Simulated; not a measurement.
**Response of LiHg to small distortions**

```yaml
crystal:
  lattice:
    - [3.28700, 0.00000, 0.00000]
    - [0.00000, 3.28700, 0.00000]
    - [0.00000, 0.00000, 3.28700]
  atoms:
    - { symbol: Li, position: [0.00000, 0.00000, 0.00000] }
    - { symbol: Hg, position: [0.50000, 0.50000, 0.50000] }
```

Atoms are numbered in the order listed.

The cell is COD entry 9008816, as deposited and not checked against the literature; nothing was relaxed.

No spin–orbit coupling, which matters for the heavy atoms here.

All numbers below come from DFT, PBEsol, all-electron PAW with datasets made for the crystal, scalar-relativistic.

The runs use a Γ-centred 12×12×12 k mesh, Fermi–Dirac smearing of 0.05 eV, cutoff 260 eV (chosen by the program for this cell), no spin polarisation.

The unchanged cell is at -1.02 GPa.

In a metal, stresses and small energies carry noise from the k mesh.

x, y and z are the Cartesian axes of the cell as listed; fractional coordinates follow a strain, and an engineering shear is twice the off-diagonal strain component.

**Question.** One change gave: energy change +2 meV/atom; stress change (xx, yy, zz, yz, xz, xy) 0.06, 0.06, 0.06, -0.64, -0.64, -0.64 GPa, compression positive. Which change was it?
A. equal xy, yz and zx engineering shear strains of -1 %
B. equal xy, yz and zx engineering shear strains of -2 %
C. equal xy, yz and zx engineering shear strains of +1 %
D. equal xy, yz and zx engineering shear strains of +2 %

**Answer.** D. For equal xy, yz and zx engineering shear strains of -2 %: energy change +2 meV/atom; stress change (xx, yy, zz, yz, xz, xy) 0.07, 0.07, 0.07, 0.71, 0.71, 0.71 GPa, compression positive. For equal xy, yz and zx engineering shear strains of -1 %: energy change under 1 meV/atom; stress change (xx, yy, zz, yz, xz, xy) 0.02, 0.02, 0.02, 0.35, 0.35, 0.35 GPa, compression positive. For equal xy, yz and zx engineering shear strains of +1 %: energy change under 1 meV/atom; stress change (xx, yy, zz, yz, xz, xy) 0.02, 0.02, 0.02, -0.33, -0.33, -0.33 GPa, compression positive.

Run times: 5 timed runs behind this (inputs of 2 atoms) took 6.2 to 8.7 s of wall time each (median 7 s), on one thread of Intel Xeon 6975P-C (Granite Rapids). Launch command: `dft run input.yaml --threads 1 --pin off --max-ram 3072MiB --backend cpu --events-out ev --progress --plain --runs-dir out`. The hosts were shared, and the program was a development build.
